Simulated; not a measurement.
A crystal relaxed with r2SCAN has space group P6_3/mmc (No. 194) and a = 4.210 Å, c = 6.861 Å.

```tsv
atom	site	x	y	z
Mg	2a	0.0000	0.0000	0.5000
Xx	2c	0.3333	0.6667	0.2500
```

With r2SCAN the valence top lies at Γ and the conduction bottom at K, 1.40 eV higher; the smallest vertical gap, at Γ, is 2.72 eV. The HSE06 gap is indirect, 1.50 eV (Γ to K), below the direct gap of 2.72 eV at Γ. Meshes: r2SCAN 12×12×4, HSE06 6×6×4. r2SCAN's ε∞ is 7.6 along all three axes, to this precision.

Question: Which element is Xx?
A. Te
B. Se
C. S
D. O

Answer: A. Xx is Te: MgTe (P6_3/mmc) from a database of computed structures. Mg is surrounded by 6 Te at 2.98 Å; Te is surrounded by 6 Mg at 2.98 Å.

Calculated for a static, non-magnetic cell.

Spin-orbit coupling is left out, which matters wherever the heavy atoms make up the band edges.

The meshes of the hybrids are coarse, so their gaps aren't converged to the digits shown.

Timing: 8 timed runs behind this (inputs of 4 atoms) needed 4.5 s to 3.5 min of wall time each (median 13 s), on 2 threads of Arm Neoverse V2. The hosts were shared, so the times are rough. The program was a development build.
